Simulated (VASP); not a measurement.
Wanted: the native input for a VASP 6.6.1 run.

```
Task                   : single point
Functional             : PBEsol
Dispersion             : D4
Potentials or basis    : VASP PAW PBE potentials, release 64 (Al, As)
Cutoff                 : 520 eV
k mesh                 : 6 × 6 × 6
Occupations            : fermi-dirac, width 0.05 eV
Spin                   : no spin polarisation
Dipole correction      : no
Further INCAR settings : ALGO = Normal; EDIFF = 1e-07; NBANDS = 11
```

The structure of AlAs lies in POSCAR:

```
AlAs
1.0
    0.0000000000      2.6484560000      2.6484560000
    2.6484560000      0.0000000000      2.6484560000
    2.6484560000      2.6484560000      0.0000000000
Al As
1 1
Direct
    0.5000000000      0.5000000000      0.5000000000
    0.0000000000      0.0000000000      0.0000000000
```

Measurements of this composition are mostly on another form, of space group No. 216.

One way to write it, as run:

INCAR

```
SYSTEM = AlAs
ALGO = Normal
EDIFF = 1E-7
ENCUT = 520
GGA = PS
ISIF = 2
ISMEAR = -1
IVDW = 13
LASPH = .True.
LCHARG = .False.
LREAL = .False.
LWAVE = .False.
NBANDS = 11
NELM = 100
PREC = Accurate
SIGMA = 0.05
```

KPOINTS

```
k-points
0
Gamma
  6 6 6
  0 0 0
```

Potentials or basis: VASP PAW PBE potentials, release 64 (Al, As).

The run is started by

```console
$ cat potpaw_PBE.64/Al/POTCAR potpaw_PBE.64/As/POTCAR > POTCAR
$ mpirun -np 1 vasp_std > vasp.out
```

Results of the run:

```json
{"Pressure": "-3.5 GPa", "Band gap on the k mesh": "none (metal or under the smearing width)", "Dispersion energy per atom": "-0.232 eV"}
```

Caveat: the PAW data sets were made with another functional, which shifts forces and pressure a little; pairwise dispersion overbinds metals, which lowers pressure and volume.

It took 4.7 s on 1 thread of Intel(R) Xeon(R) 6975P-C (Granite Rapids), on a shared host, peak memory 0.15 GiB.
